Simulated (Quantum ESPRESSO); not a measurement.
Something may be wrong with this Quantum ESPRESSO 7.5 calculation of ZrP.

Contents of pw.in:

```
&CONTROL
  calculation = 'vc-relax'
  prefix = 'pwscf'
  outdir = './tmp'
  pseudo_dir = './pseudo'
  tprnfor = .true.
  tstress = .true.
  disk_io = 'low'
  nstep = 30
  forc_conv_thr = 0.0004
  etot_conv_thr = 1d-05
/
&SYSTEM
  ibrav = 0
  nat = 2
  ntyp = 2
  ecutwfc = 55
  ecutrho = 440
  nbnd = 15
  input_dft = 'pw86pbe'
  occupations = 'smearing'
  smearing = 'mv'
  degauss = 0.00734986
/
&ELECTRONS
  conv_thr = 4d-10
  electron_maxstep = 75
  mixing_beta = 0.5
/
&IONS
  ion_dynamics = 'bfgs'
/
&CELL
  cell_dynamics = 'bfgs'
  press = 0
  press_conv_thr = 0.3
/
ATOMIC_SPECIES
Zr    91.2240 Zr_pbe_v1.uspp.F.UPF
P     30.9738 P.pbe-n-rrkjus_psl.1.0.0.UPF
CELL_PARAMETERS angstrom
   0.0000000000    2.6350000000    2.6350000000
   2.6350000000    0.0000000000    2.6350000000
   2.6350000000    2.6350000000    0.0000000000
ATOMIC_POSITIONS crystal
Zr     0.0295816500    0.9266246900    0.0279518900
P      0.4704183500    0.5733753100    0.4720481100
K_POINTS automatic
5 5 5
```

Potentials or basis: SSSP 1.3 efficiency PBE.

Run with:

```console
$ OMP_NUM_THREADS=1 pw.x -in pw.in > pw.out
```

pw.out:

```text
This program is part of the open-source Quantum ESPRESSO suite
     for quantum simulation of materials; please cite
         "P. Giannozzi et al., J. Phys.:Condens. Matter 21 395502 (2009);
         "P. Giannozzi et al., J. Phys.:Condens. Matter 29 465901 (2017);
         "P. Giannozzi et al., J. Chem. Phys. 152 154105 (2020);
     in publications or presentations arising from this work. More details at

 %%%%%%%%%%%%%%%%%%%%%%%%%%%%%%%%%%%%%%%%%%%%%%%%%%%%%%%%%%%%%%%%%%%%%%%%%%%%%%
     Error in routine card_kpoints (1):
      end of file while reading automatic k points
 %%%%%%%%%%%%%%%%%%%%%%%%%%%%%%%%%%%%%%%%%%%%%%%%%%%%%%%%%%%%%%%%%%%%%%%%%%%%%%

     stopping ...
```

How did it end, and where is the flaw?

The program refused the input. The input holds a flaw that was put in on purpose: k-point card without the shift.

Cost: the PW86PBE cell relaxation behind this (2 atoms in its input) lasted 0.02 s of wall time on one thread of Intel Xeon Platinum 8259CL (Skylake/Cascade Lake). The host was shared with other jobs.
